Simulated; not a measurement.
Compressing CdAu: a fit and a missing row

CdAu, Pm-3m, a = 3.353 Å. The structure is a COD entry; whether it is the stable form wasn't checked. The program: r2SCAN, PAW, 500 eV, Γ-centred 12×12×12 mesh on 2 atoms, Gaussian smearing 0.10 eV; no spin polarisation. Symmetry fixes shape and atoms, so the cell is only scaled; pressure is positive in compression.

```tsv
V (Å³/atom)	P (GPa)
16.580	?
17.145	12.90
17.711	7.69
18.276	3.43
18.841	-0.03
19.406	-2.85
19.971	-5.16
20.725	-7.58
```

Question: Take V0 = 18.841 Å³/atom, count pressures from its P0 = -0.03 GPa, fit the third-order Birch–Murnaghan form to the other rows, and predict the missing pressure.

Answer: With the Eulerian strain f = ½[(V0/V)^(2/3) − 1] and y = (P − P0)/[3f(1 + 2f)^(5/2)], the form is the line y = B0 + 1.5 B0 (B0′ − 4) f. Rows (f, y): 0.03245, 113.5; 0.02105, 110.3; 0.01025, 107.0; -0.00975, 101.3; -0.01904, 99.0; -0.03078, 95.8. Means f = 0.0006967, y = 104.48; Σ(Δf)² = 0.003003, ΣΔfΔy = 0.8435; the slope is their ratio. y = 104.3 + 280.9 f GPa, so B0 = 104.3 GPa and B0′ = 4 + 2 × (280.9)/(3 × 104.3) = 5.80. At V = 16.580, f = 0.04448, y = 116.79 and P = 19.26 GPa. The run gave 19.27 GPa, so the fit is 0.01 GPa too low, within twice the rms miss on the fitted rows (0.009 GPa).

Spin–orbit coupling is left out, which can shift energies with elements as heavy as these.

Wall times with 2 atoms in the input, where recorded: r2SCAN single point (7 runs), 6.5 to 11 s each; r2SCAN cell relaxation, 39 s. They ran on one thread of Arm Neoverse V2. Launch command: `dft run input.yaml --threads 1 --pin off --max-ram 2560MiB --backend cpu --events-out ev --progress --plain --runs-dir out`. Each time covers all that its run computed. The hosts were shared with other jobs. The program was a development build.
